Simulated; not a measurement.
What moves the field gradients of Si3N4?

Cell of run 1: a structure deposited in the COD, atoms as given.

Space group P31c (No. 159); a = 7.7650, c = 5.6275 Å, γ = 120.00°.

```
site  Wyckoff  site symmetry       x       y       z
 Si1       6c              1  0.5106  0.0815  0.1904
 Si7       6c              1  0.1658  0.2520  0.9832
 N13       2a            3..  0.0000  0.0000  0.9710
 N15       2b            3..  0.3333  0.6667  0.6340
 N17       6c              1  0.3488  0.9617  0.9780
 N23       6c              1  0.3092  0.3546  0.2300
```

One atom of each set is listed.

Relaxed positions (PBE, cell held):

Si1 (0.5119, 0.0824, 0.1925)
Si7 (0.1676, 0.2536, 0.9858)
N13 (0.0000, 0.0000, 0.9867)
N15 (0.3333, 0.6667, 0.6341)
N17 (0.3442, 0.9543, 0.9655)
N23 (0.3187, 0.3160, 0.2326)

All runs are DFT with the program (plane waves and PAW, scalar-relativistic unless spin–orbit coupling is named, Γ-centred meshes, Fermi–Dirac smearing where given) in this cell.

Run 1: PBE, atoms as given; 420 eV, 4×4×5 k-points, smearing 0.02 eV.
Run 2: PBE, atoms relaxed; 420 eV, 4×4×5 k-points, smearing 0.02 eV.
Run 3: r2SCAN, at the relaxed atoms; 500 eV, 4×4×5 k-points, smearing 0.02 eV.
Run 4: PBE, gradients read without the response of the cores, at the relaxed atoms; 420 eV, 4×4×5 k-points, smearing 0.02 eV.

```csv
run,Si1 V_zz (η),Si7 V_zz (η),N17 V_zz (η),N23 V_zz (η)
1,3.34 (0.98),-3.45 (0.91),-5.53 (0.21),-3.32 (0.47)
2,1.55 (0.98),0.88 (0.73),-4.57 (0.12),-4.41 (0.11)
3,1.58 (0.98),0.89 (0.76),-4.54 (0.12),-4.44 (0.11)
4,?,?,?,?
```

V_zz in 10²¹ V/m²; 4 of the 6 sets of like atoms are followed.

Task: Estimate the row of run 4.

Result: Si1: -1.37 (0.97); Si7: 0.81 (0.72); N17: -4.76 (0.12); N23: -4.59 (0.11). It lies nearest to run 2, from whose tensors on these sites it differs by 0.20 at most (largest principal value of the difference, on Si1). Taken one at a time, the positions of the atoms (as given or relaxed) move the tensors on these sites by up to 3.14 (largest principal value of the change, on Si7), the response of the cores by 0.20 (Si1), the functional (r2SCAN with its higher cutoff) by 0.05 (N23). On some sites the largest principal value moves to another axis from run to run, and the sign of V_zz can flip with it.

The database positions were far from equilibrium, so the relaxed structure may not be the compound's real one. In run 1 the atoms aren't at the calculated equilibrium (largest force 4.4 eV/Å). Run 1: The database positions are far from the calculated equilibrium, so these values describe the entry as written and may be far from the real compound's.

Time and hardware: 4 timed runs behind this (inputs of 28 atoms) took 26 to 79 s of wall time each, on one thread of Intel Xeon 6975P-C (Granite Rapids). Launch command: `dft run input.yaml --threads 1 --pin off --max-ram 3072MiB --backend cpu --events-out ev --progress --plain --runs-dir out`. The hosts were shared, so the times are rough. The program was a development build.
